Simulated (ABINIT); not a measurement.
# ZrS (Fm-3m) in ABINIT: equation of state

How stiff is ZrS in PBEsol, and what volume does it want? The cell is scaled to several volumes.

All numbers are computed with ABINIT 10.8.3 (patched build); they aren't measurements. Logs are shortened: lines on timing, memory, paths and dates and some standing lists are left out, and cuts for length are marked. The log counts tension as positive stress, the text compression.

### 1 Starting point

It takes space group Fm-3m (No. 225, cubic). The conventional cell has a = 5.250 Å, b = 5.250 Å, c = 5.250 Å, α = 90.00°, β = 90.00°, γ = 90.00°. Zr (site symmetry m-3m) has 6 S at 2.62 Å as nearest neighbours. Around S (site symmetry m-3m) lie 6 Zr at 2.62 Å.

### 2 Equation of state, PBEsol

run.abi

```
# Datasets: one volume each
ndtset 7
getwfk -1
scalecart1 3*0.9795861087
scalecart2 3*0.9864848297
scalecart3 3*0.9932883884
scalecart4 3*1.0000000000
scalecart5 3*1.0066227096
scalecart6 3*1.0131594038
scalecart7 3*1.0196128224

# Pseudopotentials
pp_dirpath "./"
pseudos "Zr.upf, S.upf"

# Structure
acell 3*1.0
rprim
     0.0000000000     4.9605310771     4.9605310771
     4.9605310771     0.0000000000     4.9605310771
     4.9605310771     4.9605310771     0.0000000000
ntypat 2
znucl 40 16
natom 2
typat 1 2
xred
     0.0000000000     0.0000000000     0.0000000000
     0.5000000000     0.5000000000     0.5000000000

# Plane-wave basis
ecut 897.975746 eV

# k points
kptopt 1
ngkpt 9 9 9
nshiftk 1
shiftk 0.0 0.0 0.0

# Exchange and correlation
ixc -116133

# Bands and occupations
nband 13
occopt 3
tsmear 0.05 eV

# SCF cycle
nstep 100
tolvrs 1.0e-10

# Output
iomode 3
prtwf 1
prtden 0
prteig 0
prtebands 0
```

Potentials or basis: PseudoDojo NC SR PBEsol v0.4.1 standard.

Run with:

```sh
$ abinit run.abi > log 2>&1
```

run.abo:

```text
.Version 10.8.3 of ABINIT
 DATASET    1 : space group Fm -3 m (#225); Bravais cF (face-center cubic)
================================================================================
 Values of the parameters that define the memory need for DATASET  1.
     intxc =       0    ionmov =       0      iscf =       7    lmnmax =       6
     lnmax =       6     mgfft =      36  mpssoang =       3    mqgrid =    3001
     natom =       2  nloc_mem =       1    nspden =       1   nspinor =       1
    nsppol =       1      nsym =      48    n1xccc =    2501    ntypat =       2
    occopt =       3   xclevel =       2
       mpw =        2098          nfft =       46656          nkpt =          35
================================================================================
================================================================================
[... 61 lines left out ...]
 DATASET    7 : space group Fm -3 m (#225); Bravais cF (face-center cubic)
================================================================================
 Values of the parameters that define the memory need for DATASET  7.
     intxc =       0    ionmov =       0      iscf =       7    lmnmax =       6
     lnmax =       6     mgfft =      40  mpssoang =       3    mqgrid =    3001
     natom =       2  nloc_mem =       1    nspden =       1   nspinor =       1
    nsppol =       1      nsym =      48    n1xccc =    2501    ntypat =       2
    occopt =       3   xclevel =       2
       mpw =        2370          nfft =       64000          nkpt =          35
================================================================================
================================================================================

--------------------------------------------------------------------------------
------------- Echo of variables that govern the present computation ------------
--------------------------------------------------------------------------------
 -outvars: echo values of preprocessed input variables --------
            acell      1.0000000000E+00  1.0000000000E+00  1.0000000000E+00 Bohr
              amu      9.12240000E+01  3.20660000E+01
             ecut      3.30000000E+01 Hartree
           getwfk          -1
              ixc     -116133
           jdtset        1    2    3    4    5    6    7
         kptrlatt        9    0    0      0    9    0      0    0    9
          kptrlen1     6.18483759E+01
          kptrlen2     6.22839422E+01
          kptrlen3     6.27135002E+01
          kptrlen4     6.31372529E+01
          kptrlen5     6.35553926E+01
          kptrlen6     6.39681015E+01
          kptrlen7     6.43755527E+01
            natom           2
            nband          13
           ndtset           7
            ngfft1         36      36      36
            ngfft2         36      36      36
            ngfft3         40      40      40
            ngfft4         40      40      40
            ngfft5         40      40      40
            ngfft6         40      40      40
            ngfft7         40      40      40
             nkpt          35
            nstep         100
             nsym          48
           ntypat           2
           occopt           3
           prtden           0
        prtebands           0
           prteig           0
            rprim1     0.0000000000E+00  4.8592673349E+00  4.8592673349E+00
                       4.8592673349E+00  0.0000000000E+00  4.8592673349E+00
                       4.8592673349E+00  4.8592673349E+00  0.0000000000E+00
            rprim2     0.0000000000E+00  4.8934886548E+00  4.8934886548E+00
                       4.8934886548E+00  0.0000000000E+00  4.8934886548E+00
                       4.8934886548E+00  4.8934886548E+00  0.0000000000E+00
            rprim3     0.0000000000E+00  4.9272379192E+00  4.9272379192E+00
                       4.9272379192E+00  0.0000000000E+00  4.9272379192E+00
                       4.9272379192E+00  4.9272379192E+00  0.0000000000E+00
            rprim4     0.0000000000E+00  4.9605310771E+00  4.9605310771E+00
                       4.9605310771E+00  0.0000000000E+00  4.9605310771E+00
                       4.9605310771E+00  4.9605310771E+00  0.0000000000E+00
            rprim5     0.0000000000E+00  4.9933832339E+00  4.9933832339E+00
                       4.9933832339E+00  0.0000000000E+00  4.9933832339E+00
                       4.9933832339E+00  4.9933832339E+00  0.0000000000E+00
            rprim6     0.0000000000E+00  5.0258087086E+00  5.0258087086E+00
                       5.0258087086E+00  0.0000000000E+00  5.0258087086E+00
                       5.0258087086E+00  5.0258087086E+00  0.0000000000E+00
            rprim7     0.0000000000E+00  5.0578210921E+00  5.0578210921E+00
                       5.0578210921E+00  0.0000000000E+00  5.0578210921E+00
                       5.0578210921E+00  5.0578210921E+00  0.0000000000E+00
          spgroup         225
           tolvrs      1.00000000E-10
           tsmear      1.83746611E-03 Hartree
            typat      1  2
           xangst1     0.0000000000E+00  0.0000000000E+00  0.0000000000E+00
                       2.5714135336E+00  2.5714135336E+00  2.5714135336E+00
           xangst2     0.0000000000E+00  0.0000000000E+00  0.0000000000E+00
                       2.5895226762E+00  2.5895226762E+00  2.5895226762E+00
           xangst3     0.0000000000E+00  0.0000000000E+00  0.0000000000E+00
                       2.6073820178E+00  2.6073820178E+00  2.6073820178E+00
           xangst4     0.0000000000E+00  0.0000000000E+00  0.0000000000E+00
                       2.6249999982E+00  2.6249999982E+00  2.6249999982E+00
           xangst5     0.0000000000E+00  0.0000000000E+00  0.0000000000E+00
                       2.6423846109E+00  2.6423846109E+00  2.6423846109E+00
           xangst6     0.0000000000E+00  0.0000000000E+00  0.0000000000E+00
                       2.6595434331E+00  2.6595434331E+00  2.6595434331E+00
           xangst7     0.0000000000E+00  0.0000000000E+00  0.0000000000E+00
                       2.6764836570E+00  2.6764836570E+00  2.6764836570E+00
            xcart1     0.0000000000E+00  0.0000000000E+00  0.0000000000E+00
                       4.8592673349E+00  4.8592673349E+00  4.8592673349E+00
            xcart2     0.0000000000E+00  0.0000000000E+00  0.0000000000E+00
                       4.8934886548E+00  4.8934886548E+00  4.8934886548E+00
            xcart3     0.0000000000E+00  0.0000000000E+00  0.0000000000E+00
                       4.9272379192E+00  4.9272379192E+00  4.9272379192E+00
            xcart4     0.0000000000E+00  0.0000000000E+00  0.0000000000E+00
                       4.9605310771E+00  4.9605310771E+00  4.9605310771E+00
            xcart5     0.0000000000E+00  0.0000000000E+00  0.0000000000E+00
                       4.9933832339E+00  4.9933832339E+00  4.9933832339E+00
            xcart6     0.0000000000E+00  0.0000000000E+00  0.0000000000E+00
                       5.0258087086E+00  5.0258087086E+00  5.0258087086E+00
            xcart7     0.0000000000E+00  0.0000000000E+00  0.0000000000E+00
                       5.0578210921E+00  5.0578210921E+00  5.0578210921E+00
             xred      0.0000000000E+00  0.0000000000E+00  0.0000000000E+00
                       5.0000000000E-01  5.0000000000E-01  5.0000000000E-01
            znucl       40.00000   16.00000

================================================================================

 chkinp: Checking input parameters for consistency, jdtset=   1.

 chkinp: Checking input parameters for consistency, jdtset=   2.
[... 29 lines left out ...]
 getcut: wavevector=  0.0000  0.0000  0.0000  ngfft=  36  36  36
         ecut(hartree)=     33.000   => boxcut(ratio)=   2.02579

--- Pseudopotential description ------------------------------------------------
- pspini: atom type   1  psp file is ./Zr.upf
12 -116133 2 -1 1604                          pspcod,pspxc,lmax,lloc,mmax
     nproj     2     2     2

- pspini: atom type   2  psp file is ./S.upf
12 -116133 2 -1 1146                          pspcod,pspxc,lmax,lloc,mmax
     nproj     2     2     2

   4.96906426E+02                                ecore*ucvol(ha*bohr**3)
--------------------------------------------------------------------------------

================================================================================

--- !BeginCycle
iteration_state: {dtset: 1, }
solver: {iscf: 7, nstep: 100, nline: 4, wfoptalg: 0, }
tolerances: {tolvrs: 1.00E-10, }
...
[... 283 lines left out ...]
 getcut: wavevector=  0.0000  0.0000  0.0000  ngfft=  40  40  40
         ecut(hartree)=     33.000   => boxcut(ratio)=   2.21983

 getcut : COMMENT -
  Note that boxcut > 2.2 ; recall that boxcut=Gcut(box)/Gcut(sphere) = 2
  is sufficient for exact treatment of convolution.
  Such a large boxcut is a waste : you could raise ecut
  e.g. ecut=   40.653007 Hartrees makes boxcut=2

--------------------------------------------------------------------------------

-inwffil : will read wavefunctions from disk file runo_DS2_WFK.nc

================================================================================
[... 141 lines left out ...]
 getcut: wavevector=  0.0000  0.0000  0.0000  ngfft=  40  40  40
         ecut(hartree)=     33.000   => boxcut(ratio)=   2.20493

 getcut : COMMENT -
  Note that boxcut > 2.2 ; recall that boxcut=Gcut(box)/Gcut(sphere) = 2
  is sufficient for exact treatment of convolution.
  Such a large boxcut is a waste : you could raise ecut
  e.g. ecut=   40.109144 Hartrees makes boxcut=2

--------------------------------------------------------------------------------

-inwffil : will read wavefunctions from disk file runo_DS3_WFK.nc

================================================================================
[... 560 lines left out ...]
-Cartesian components of stress tensor (GPa)         [Pressure= -1.2394E+01 GPa]
- sigma(1 1)=  1.23935708E+01  sigma(3 2)=  0.00000000E+00
- sigma(2 2)=  1.23935708E+01  sigma(3 1)=  0.00000000E+00
- sigma(3 3)=  1.23935708E+01  sigma(2 1)=  0.00000000E+00

== END DATASET(S) ==============================================================
================================================================================

 -outvars: echo values of variables after computation  --------
            acell      1.0000000000E+00  1.0000000000E+00  1.0000000000E+00 Bohr
           etotal1    -6.1726314339E+01
           etotal2    -6.1726403029E+01
           etotal3    -6.1725995123E+01
           etotal4    -6.1725144217E+01
           etotal5    -6.1723898598E+01
           etotal6    -6.1722301492E+01
           etotal7    -6.1720391781E+01
            fcart1    -0.0000000000E+00 -0.0000000000E+00 -0.0000000000E+00
                      -0.0000000000E+00 -0.0000000000E+00 -0.0000000000E+00
            fcart2    -0.0000000000E+00 -0.0000000000E+00 -0.0000000000E+00
                      -0.0000000000E+00 -0.0000000000E+00 -0.0000000000E+00
            fcart3    -0.0000000000E+00 -0.0000000000E+00 -0.0000000000E+00
                      -0.0000000000E+00 -0.0000000000E+00 -0.0000000000E+00
            fcart4    -0.0000000000E+00 -0.0000000000E+00 -0.0000000000E+00
                      -0.0000000000E+00 -0.0000000000E+00 -0.0000000000E+00
            fcart5    -0.0000000000E+00 -0.0000000000E+00 -0.0000000000E+00
                      -0.0000000000E+00 -0.0000000000E+00 -0.0000000000E+00
[... 38 lines left out ...]
                       0.0000000000E+00  0.0000000000E+00  0.0000000000E+00
           xangst1     0.0000000000E+00  0.0000000000E+00  0.0000000000E+00
                       2.5714135336E+00  2.5714135336E+00  2.5714135336E+00
           xangst2     0.0000000000E+00  0.0000000000E+00  0.0000000000E+00
                       2.5895226762E+00  2.5895226762E+00  2.5895226762E+00
           xangst3     0.0000000000E+00  0.0000000000E+00  0.0000000000E+00
                       2.6073820178E+00  2.6073820178E+00  2.6073820178E+00
           xangst4     0.0000000000E+00  0.0000000000E+00  0.0000000000E+00
                       2.6249999982E+00  2.6249999982E+00  2.6249999982E+00
           xangst5     0.0000000000E+00  0.0000000000E+00  0.0000000000E+00
                       2.6423846109E+00  2.6423846109E+00  2.6423846109E+00
           xangst6     0.0000000000E+00  0.0000000000E+00  0.0000000000E+00
                       2.6595434331E+00  2.6595434331E+00  2.6595434331E+00
           xangst7     0.0000000000E+00  0.0000000000E+00  0.0000000000E+00
                       2.6764836570E+00  2.6764836570E+00  2.6764836570E+00
             xred      0.0000000000E+00  0.0000000000E+00  0.0000000000E+00
                       5.0000000000E-01  5.0000000000E-01  5.0000000000E-01
 Calculation completed.
```

Wall time 2.8 min (1 thread of Arm Neoverse V2, shared host); peak memory 0.12 GiB.

Results:

- Equilibrium volume: 17.24 Å³/atom
- Bulk modulus: 148 GPa
- Pressure derivative of the bulk modulus: 4.5

Energy against volume, from the lowest point:
| volume (Å³/atom) | energy (meV/atom) |
| --- | --- |
| 17.003 | 1.21 |
| 17.364 | 0.00 |
| 17.726 | 5.55 |
| 18.088 | 17.13 |
| 18.450 | 34.07 |
| 18.811 | 55.80 |
| 19.173 | 81.79 |

Caveat: pressures at fixed basis lie under the slope of the energies.
